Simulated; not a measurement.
K₂Sn₂O₃ — ³⁹K NMR of the central transition

Cell: a computed structure from the Materials Project (it need not be an observed phase), taken as it stands.

```
CELL_PARAMETERS angstrom
-4.17844 4.17844 4.17844
4.17844 -4.17844 4.17844
4.17844 4.17844 -4.17844
ATOMIC_POSITIONS crystal
K 0.01932 0.50000 0.00000
K 0.50000 0.00000 0.01932
K 0.00000 0.01932 0.50000
K 0.48068 0.48068 0.48068
Sn 0.00852 0.00852 0.00852
Sn 0.00000 0.49148 0.50000
Sn 0.50000 0.00000 0.49148
Sn 0.49148 0.50000 0.00000
O 0.98203 0.25000 0.23203
O 0.51797 0.75000 0.26797
O 0.26797 0.51797 0.75000
O 0.25000 0.23203 0.98203
O 0.75000 0.26797 0.51797
O 0.23203 0.98203 0.25000
```

Sites (sets of like atoms) are named by element and the number of their first atom in this list.

Level of theory: DFT, LDA, plane waves and PAW, scalar-relativistic, 420 eV cutoff, Γ-centred 4×4×4 k-points, Fermi–Dirac smearing 0.02 eV.

³⁹K has I = 3/2 and Q = 60.30 mb (Pyykkö 2018); at 35.2 T its Larmor frequency is ν₀ = 70.0 MHz. Only the quadrupole interaction is simulated: positions count from each site's isotropic chemical shift, and J coupling is left out, as are shift anisotropy and dipolar coupling, which fast spinning averages.

Question: Give C_Q, η, the quadrupolar product P_Q = |C_Q|(1 + η²/3)^½, the second-order isotropic shift and the breadth of the pattern (fast magic-angle spinning) for each K site.

Answer: 

```json
{"site": "K", "first shell": "6 O at 2.86–2.95 Å", "C_Q (MHz)": "0.603", "η": "0.00", "P_Q (MHz)": "0.603", "δ_QIS (ppm)": "-1.85", "breadth (kHz)": "0.278"}
```

δ_QIS = −(ν_Q²/30ν₀²)[I(I+1) − 3/4](1 + η²/3) × 10⁶ ppm with ν_Q = 3|C_Q|/[2I(2I−1)]; it falls as 1/B₀² in ppm, and the breadth as 1/B₀ in kHz.

An axis of threefold or higher order runs through K, so V_zz lies along it and η is zero.

The largest force is 0.3 eV/Å, so the atoms aren't at the calculated equilibrium and relaxing them would move these values.

Hardware: 1 thread of Arm Neoverse V2 (aarch64; 28 cores open to the job, memory cap 2.5 GiB, no GPU), a shared host with a load of 0.7 a core. Wall time 25 s, CPU time 25 s, peak memory 0.49 GiB.
